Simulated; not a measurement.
## CoGe: a sublattice moved along a line

Computed with DFT r2SCAN, scalar-relativistic, plane waves, PAW. The runs took a 500 eV cutoff, a Γ-centred 10×10×10 mesh and Gaussian smearing (0.15 eV). No spin polarisation. A magnetic state may lie lower. Energies are free energies at this smearing, counted from the undisturbed cell; pressure is positive in compression.

The undisturbed cell (relaxed at this level; it needn't be the usual structure):

```
Co Ge
1.0
     4.58004    0.00000    0.00000
     0.00000    4.58004    0.00000
     0.00000    0.00000    4.58004
Co Ge
4 4
Direct
  0.13640 0.13640 0.13640
  0.36360 0.86360 0.63640
  0.63640 0.36360 0.86360
  0.86360 0.63640 0.36360
  0.83959 0.83959 0.83959
  0.66041 0.16041 0.33959
  0.33959 0.66041 0.16041
  0.16041 0.33959 0.66041
```

Every Ge atom is moved by x along the Cartesian unit vector (0.577, 0.577, 0.577); the cell and all other atoms stay fixed. The cell is metallic on the mesh throughout.

```
  x (Å)  ΔE (meV/cell) force along x on the moved atoms (eV/Å) pressure (GPa)
-0.3000         1171.0                                     7.67             7.1
-0.1500          300.5                                     3.94             1.8
 0.0000            0.0                                     0.00             0.0
 0.2250              ?                                    -7.44               ?
```

(1) Give the withheld values.

Results:

(1) ΔE (meV/cell) at x (Å) = 0.2250: 785.8; pressure (GPa) at x (Å) = 0.2250: 4.6.

Time and hardware: 4 of the runs behind this (r2SCAN single point; inputs of 8 atoms) needed 1.7 to 2.5 min of wall time each, on 2 threads of Intel Xeon Platinum 8488C (Sapphire Rapids) or Intel Xeon at 2.5 GHz (Skylake/Cascade Lake). Launch command: `dft run input.yaml --threads 2 --pin off --max-ram 5120MiB --backend cpu --events-out ev --progress --plain --runs-dir out`. The hosts were shared with other jobs. The program was a development build.
